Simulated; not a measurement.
TiOs:

```
Os Ti
1.0
     3.08000    0.00000    0.00000
     0.00000    3.08000    0.00000
     0.00000    0.00000    3.08000
Os Ti
1 1
Direct
  0.00000 0.00000 0.00000
  0.50000 0.50000 0.50000
```

Base run:

- Program: an electronic-structure code
- Functional: HSE06
- Potentials or basis: built-in PAW
- Cutoff: 420 eV (not typed: the program's choice for these potentials)
- k mesh: 5 × 5 × 5
- Occupations: fermi-dirac, width 0.05 eV
- Spin: no spin polarisation

Its results: pressure -1.6 GPa.

Question: The run is repeated on the same cell with these changes: functional from HSE06 to LDA. What comes out?

Answer: Pressure -9.8 GPa.

Caveats: some runs use coarse meshes; the PAW data sets come from PBE, with cores solved anew for the run's functional, which leaves a small shift of forces and pressure; the density of states is complete only up to the lowest level of the last band computed; the thresholds are loose for stress (some runs).

Run times: of two timed runs behind this (inputs of 2 atoms), the shorter needed 0.82 s of wall time and the longer 12 s, on 2 threads of Arm Neoverse V2. The hosts were shared with other jobs. The program was a development build.
